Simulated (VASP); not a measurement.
Set up this calculation in VASP 6.6.1, as the native input.

- Task: relaxation of cell and atoms
- Functional: revTPSS
- Potentials or basis: VASP PAW PBE potentials, release 64 (Hf_pv, B)
- Cutoff: 600 eV
- k mesh: 7 × 6 × 5
- Occupations: gaussian, width 0.05 eV
- Spin: no spin polarisation
- Further INCAR settings: ALGO = Normal; EDIFF = 1e-06; IBRION = 2; EDIFFG = -0.02; NSW = 40; ISIF = 3

The structure of HfB lies in POSCAR:

```
HfB
1.0
    0.1738866500     -2.3069041600     -1.9678743700
    0.0400452700      2.4546596500     -2.1156298600
    5.0149319600     -0.1338413900     -0.2139319200
Hf B
2 2
Direct
    0.4994654700      0.5020282100      0.9976767400
    0.0043105800      0.9961713500      0.5003614200
    0.4955314000      0.5016257400      0.5023641800
    0.0006925600      0.0001746900      0.9995976500
```

The cell isn't the ideal one: cell sheared at random, sigma 0.06, atoms nudged by 0.01 Å.

The input as run:

INCAR

```
  PREC = Accurate
  ENCUT = 600
  EDIFF = 1E-6
  ISMEAR = 0
  SIGMA = 0.05
  LREAL = False
  LASPH = True
  NELM = 100
  ALGO = Normal
  ISIF = 3
  LWAVE = False
  LCHARG = False
  METAGGA = RTPSS
  LMIXTAU = True
  IBRION = 2
  NSW = 40
  EDIFFG = -0.02
```

KPOINTS

```
regular mesh
0
Gamma
  7 6 5
```

Potentials or basis: VASP PAW PBE potentials, release 64 (Hf_pv, B).

Command:

```console
$ cat potpaw_PBE.64/Hf_pv/POTCAR potpaw_PBE.64/B/POTCAR > POTCAR
$ mpirun -np 1 vasp_std > vasp.out
```

Results of the run:

- Relaxed volume: 13.80 Å³/atom
- Relaxed cell: a = 3.389 Å, b = 3.404 Å, c = 4.783 Å, α = 89.89°, β = 90.01°, γ = 90.01°
- Space group after relaxing (to 0.05 Å): Fm-3m (No. 225)
- Energy gained by relaxing: 656.2 meV/atom
- Ionic steps: 15
- Pressure after relaxing: 0.0 GPa
- Largest force after relaxing: 0.009 eV/Å
- Band gap on the k mesh: none (metal or under the smearing width)

Caveat: the PAW data sets were made with another functional, which shifts forces and pressure a little.

Wall time 47 min on 1 thread of Intel(R) Xeon(R) Platinum 8259CL CPU @ 2.50GHz (Skylake/Cascade Lake) (shared host), peak memory 0.26 GiB.
